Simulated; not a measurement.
# Does K2MgCl4 in I4/mmm form from KCl and MgCl2?

Plane-wave DFT with scalar-relativistic PAW potentials, cutoff 420 eV, Γ-centred meshes chosen by cell and gap, Gaussian smearing with energies taken to zero width. Every cell was relaxed (cell and atoms) in a run of its own, within the symmetry of its start. Functional: PBE.

The ternary relaxed to I4/mmm, 7 atoms in the computed cell, a = 5.009 Å, c = 15.761 Å; sites (symmetry × multiplicity) K 4mm × 4, Mg 4/mmm × 2, Cl 4mm × 4 + mmm. × 4.

Total energies hold large constants for each element; a whole number of eV per atom of each element is taken off below, which cancels in a balanced reaction.

```tsv
compound	lowest structure computed	structures tried	V (Å³/atom)	gap on mesh (eV)	E (eV per formula unit, common shift removed)
K2MgCl4	I4/mmm	1	28.25	4.75	-14.8709
KCl	Fm-3m	5	32.43	5.05	-4.2261
MgCl2	R-3m	7	26.00	5.64	-6.4123
```

Task: Balance the reaction and work out its energy at 0 K.

Result: The balance is 2 KCl + MgCl2 → K2MgCl4. ΔE = -0.006 eV per formula unit, -0.9 meV/atom, and the volume changes by -4.8 %. That is within the noise of separate runs, so the calculation can't tell. Against the elements it is bound by 1.96 eV/atom, many times the size of this reaction energy: most of the binding is already in the binaries, and stability is decided by the small rest. A lower form of a binary that wasn't tried would raise the value, and a lower form of the ternary would lower it.

An odd mesh misses points on the zone edge, so a gap read on it can be too wide. Each cell of MgCl2 holds layers, and where no dispersion correction was added their binding is poorly described.

Time and hardware: 6 timed runs behind this needed 1.5 to 77 s of wall time each (median 5.6 s), on 1 to 4 threads of Arm Neoverse V1 or Arm Neoverse V2 (where recorded). Launch command of the longest: `dft run input.yaml --threads 2 --pin off --max-ram 5120MiB --backend cpu --events-out ev --progress --plain --runs-dir out`. Some hosts were shared, and the program was a development build.
